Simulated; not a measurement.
**ZnO with Mg replacing Zn — gradients around a point defect**

Defect: Mg replacing Zn, neutral cell, 48 atoms; a supercell of ZnO (wurtzite type, P6_3mc) built from a COD entry, with the ions relaxed around the defect (PBE).

```
Mg Zn O
1.0
     9.74820    0.00000    0.00000
    -3.24940    5.62813    0.00000
     0.00000    0.00000   10.40760
Mg Zn O
1 23 24
Direct
  0.11099 0.33320 0.99944
  0.11110 0.33331 0.50179
  0.11261 0.83448 0.99977
  0.11106 0.83331 0.50006
  0.44401 0.33235 0.00007
  0.44443 0.33338 0.49993
  0.44394 0.83361 0.99997
  0.44440 0.83324 0.50002
  0.77777 0.33267 0.00001
  0.77785 0.33344 0.49999
  0.77740 0.83372 0.99990
  0.77782 0.83331 0.50009
  0.22161 0.16732 0.25044
  0.22276 0.16601 0.75087
  0.22157 0.66507 0.25046
  0.22278 0.66814 0.75084
  0.55543 0.16647 0.25002
  0.55574 0.16691 0.74997
  0.55574 0.66691 0.24990
  0.55539 0.66643 0.75022
  0.89005 0.16755 0.25049
  0.88772 0.16573 0.75093
  0.88891 0.66667 0.24975
  0.88895 0.66677 0.75051
  0.11114 0.33336 0.18846
  0.11103 0.33326 0.69255
  0.11138 0.83353 0.19080
  0.11111 0.83334 0.69072
  0.44421 0.33322 0.19082
  0.44446 0.33327 0.69059
  0.44409 0.83300 0.19072
  0.44456 0.83350 0.69068
  0.77783 0.33301 0.19080
  0.77789 0.33360 0.69066
  0.77800 0.83386 0.19071
  0.77763 0.83304 0.69076
  0.22197 0.16694 0.44100
  0.22164 0.16784 0.94135
  0.22196 0.66601 0.44103
  0.22156 0.66455 0.94132
  0.55554 0.16661 0.44070
  0.55566 0.16679 0.94060
  0.55561 0.66675 0.44063
  0.55517 0.66633 0.94082
  0.88933 0.16697 0.44103
  0.89008 0.16750 0.94138
  0.88891 0.66671 0.44054
  0.88922 0.66698 0.94111
```

Atom numbers follow the list; atoms alike are taken as one site, whose name carries the number of the first.

The defect sits at fractional position (0.1110, 0.3332, 0.9994).

Method: Kohn–Sham DFT, PBE, plane waves and PAW (field gradients read without the response of the frozen cores, which leaves them typically 4 to 6 % off), scalar-relativistic, 420 eV cutoff, Γ-centred 3×4×3 k-points, Fermi–Dirac smearing 0.01 eV.

Conventions: |V_zz| ≥ |V_yy| ≥ |V_xx|, η = (V_xx − V_yy)/V_zz, C_Q = eQV_zz/h.

Moments used: Q(25Mg) = 199.4 mb; Q(17O) = -25.58 mb; Q(67Zn) = 122.0 mb.

**Question.** List the sites by distance from the defect with their parameters.

**Answer.** The run is not spin-polarised.

```tsv
site	atoms alike	distance (Å)	V_zz (10²¹ V/m²)	η	C_Q (MHz)
Mg	1	0.00	0.27	0.05	1.32
O38	1	1.96	-3.47	0.13	2.15
O46	1	1.96	-3.47	0.15	2.15
O40	1	1.96	-3.47	0.13	2.14
O25	1	1.97	-3.68	0.01	2.27
O26	1	3.19	-0.21	0.09	0.127
Zn22	1	3.20	0.48	0.33	1.43
Zn14	2	3.20	0.50	0.23	1.47
Zn21	1	3.21	0.43	0.73	1.27
Zn13	1	3.21	0.44	0.66	1.30
Zn15	1	3.21	0.44	0.67	1.30
Zn9	1	3.25	0.64	0.47	1.90
Zn6	1	6.13	0.59	0.03	1.75
O41	1	6.76	-0.32	0.04	0.197
```

The nearest sites are listed, then the nearest (where missing) and the farthest of each element: 14 of 47 sites, with |V_zz| up to 0.80 on the others.

In the pure host the sites of O and Zn aren't cubic and carry a gradient already, which isn't given here, so their values aren't the defect's effect alone.

The impurity has 4 O at 1.96–1.97 Å; also 1 O at 3.19 Å.

The defect repeats with the cell of 48 atoms, so it feels its images. Zn6 and O41 lie about as near to a second image as to the first, so V_zz and η there (zeros too) aren't those beside a lone defect. The shape of the repeated cell lowers the symmetry of the defect's site from 3m to 1, so η and the spread among like neighbours partly reflect the cell. With a gap of 0.9 eV on this mesh, small gradients can still move by 0.1 × 10²¹ V/m² or more as the k-mesh gets denser.

The run behind this (48 atoms in its input) needed 2.2 min on 4 threads of AMD EPYC 9R45 (Zen 5), with a peak memory of 4.9 GiB. Command: `dft run input.yaml --threads 4 --pin off --max-ram 8192MiB --backend cpu --events-out ev --progress --plain --runs-dir out`. The machine was shared, and the program was a development build.
